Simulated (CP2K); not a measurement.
Here is a CP2K 2026.2 calculation.

in2au_charges.inp

```
&GLOBAL
  PROJECT in2au_charges
  RUN_TYPE ENERGY_FORCE
  PRINT_LEVEL LOW
&END GLOBAL
&FORCE_EVAL
  METHOD QS
  STRESS_TENSOR ANALYTICAL
  &DFT
    BASIS_SET_FILE_NAME BASIS_MOLOPT_UZH
    POTENTIAL_FILE_NAME POTENTIAL_UZH
    &MGRID
      CUTOFF 700
      REL_CUTOFF 60
      NGRIDS 5
    &END MGRID
    &QS
      METHOD GPW
      EPS_DEFAULT 1.0E-10
    &END QS
    &KPOINTS
      SCHEME MONKHORST-PACK 7 7 7
      GAMMA_CENTERED T
      SYMMETRY T
      SYMMETRY_BACKEND SPGLIB
    &END KPOINTS
    &SCF
      SCF_GUESS ATOMIC
      EPS_SCF 1.0E-6
      MAX_SCF 100
      ADDED_MOS 15
      CHOLESKY OFF
      EPS_EIGVAL 1.0E-7
      &DIAGONALIZATION ON
        ALGORITHM STANDARD
      &END DIAGONALIZATION
      &MIXING ON
        METHOD BROYDEN_MIXING
        ALPHA 0.4
        BETA 1.5
        NBUFFER 8
      &END MIXING
      &SMEAR ON
        METHOD FERMI_DIRAC
        ELECTRONIC_TEMPERATURE 580.23
      &END SMEAR
    &END SCF
    &XC
      &XC_FUNCTIONAL
        &LDA_X
        &END LDA_X
        &LDA_C_PW
        &END LDA_C_PW
      &END XC_FUNCTIONAL
    &END XC
    &PRINT
      &KPOINTS ON
      &END KPOINTS
      &MULLIKEN ON
      &END MULLIKEN
      &MO ON
        ENERGIES T
        OCCUPATION_NUMBERS T
        &EACH
          QS_SCF 0
        &END EACH
        ADD_LAST NUMERIC
      &END MO
      &LOWDIN ON
      &END LOWDIN
      &HIRSHFELD ON
        SHAPE_FUNCTION GAUSSIAN
      &END HIRSHFELD
      &VORONOI ON
        VORONOI_RADII VDW
      &END VORONOI
    &END PRINT
  &END DFT
  &SUBSYS
    &CELL
      A 4.5976082913 0.0000000000 0.0000000000
      B 2.2988041456 3.9816455769 0.0000000000
      C 2.2988041456 1.3272151923 3.7539314503
      PERIODIC XYZ
    &END CELL
    &COORD
      Au  0.0000000000 0.0000000000 0.0000000000
      In  6.8964124369 3.9816455769 2.8154485877
      In  2.2988041456 1.3272151923 0.9384828626
    &END COORD
    &KIND Au
      BASIS_SET TZVP-MOLOPT-PBE-GTH-q11
      POTENTIAL GTH-PBE-q11
    &END KIND
    &KIND In
      BASIS_SET TZVP-MOLOPT-PBE-GTH-q13
      POTENTIAL GTH-PBE-q13
    &END KIND
    &PRINT
      &ATOMIC_COORDINATES ON
      &END ATOMIC_COORDINATES
      &CELL ON
      &END CELL
    &END PRINT
  &END SUBSYS
  &PRINT
    &FORCES ON
    &END FORCES
    &STRESS_TENSOR ON
    &END STRESS_TENSOR
  &END PRINT
&END FORCE_EVAL
```

Potentials or basis: POTENTIAL_UZH Au GTH-PBE-q11, In GTH-PBE-q13; TZVP-MOLOPT-PBE-GTH basis.

Command:

```console
$ OMP_NUM_THREADS=1 cp2k.psmp -i in2au_charges.inp -o in2au_charges.out
```

(1) Predict the Mulliken charges.

(2) What does it give for the Hirshfeld charges?

(3) What does it give for the band gap on the k mesh?

(4) Estimate the Voronoi charges.

## Answers

(1) Au -0.08; In +0.04 e.

(2) Au +0.47; In -0.23 e.

(3) none (metal or under the smearing width).

(4) Au +0.93; In -0.47 e.

Caveat: the basis of atomic orbitals isn't converged, which shifts pressures, moduli and gaps.

Timing: the CP2K run behind this (3 atoms in its input) took 2.7 min of wall time on one thread of Arm Neoverse V1. The host was shared with other jobs.
